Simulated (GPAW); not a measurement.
Al:

```
Al
1.0
     2.81246    0.00000    0.00000
    -1.40623    2.43566    0.00000
     0.00000    0.00000    4.86685
Al
2
Direct
  0.33333 0.66667 0.25000
  0.66667 0.33333 0.75000
```

This isn't the form of Al at room conditions, which is fcc.

```yaml
Program: GPAW 26.7.0
Task: relaxation of cell and atoms
Functional: PBEsol
Potentials_or_basis: PAW data sets generated in the run's folder for this functional
Cutoff: 600 eV
Basis: pw
k_mesh: 11 × 11 × 6
Occupations: fermi-dirac, width 0.05 eV
Spin: no spin polarisation
```

At the start: pressure -1.2 GPa; volume 16.67 Å³/atom.

Q: Where does the relaxation end?

A: Over 7 steps the energy falls by 10.9 meV/atom and the volume is 16.34 Å³/atom (-2.0 %); space group P6_3/mmc (No. 194, to 0.05 Å).

The path:
```csv
step,energy change (eV),largest force (eV/Å),pressure (GPa),volume (Å³)
1,0.0000,0.0000,-1.18,33.34
2,-0.0027,0.0000,-1.04,33.25
3,-0.0200,0.0000,0.58,32.47
4,-0.0198,0.0000,1.18,32.24
5,-0.0212,0.0000,0.70,32.42
6,-0.0215,0.0000,0.46,32.51
7,-0.0218,0.0000,0.04,32.68
```

Final structure:
```
Al
1.0
     2.83537    0.00000    0.00000
    -1.41769    2.45550    0.00000
     0.00000    0.00000    4.69386
Al
2
Direct
  0.33333 0.66667 0.25000
  0.66667 0.33333 0.75000
```

Caveat: the real-space grid changes only in steps as the cell moves.

Cost: the PBEsol cell relaxation behind this (2 atoms in its input) took 47 s of wall time on one thread of Intel Xeon 6975P-C (Granite Rapids). The host was shared with other jobs.
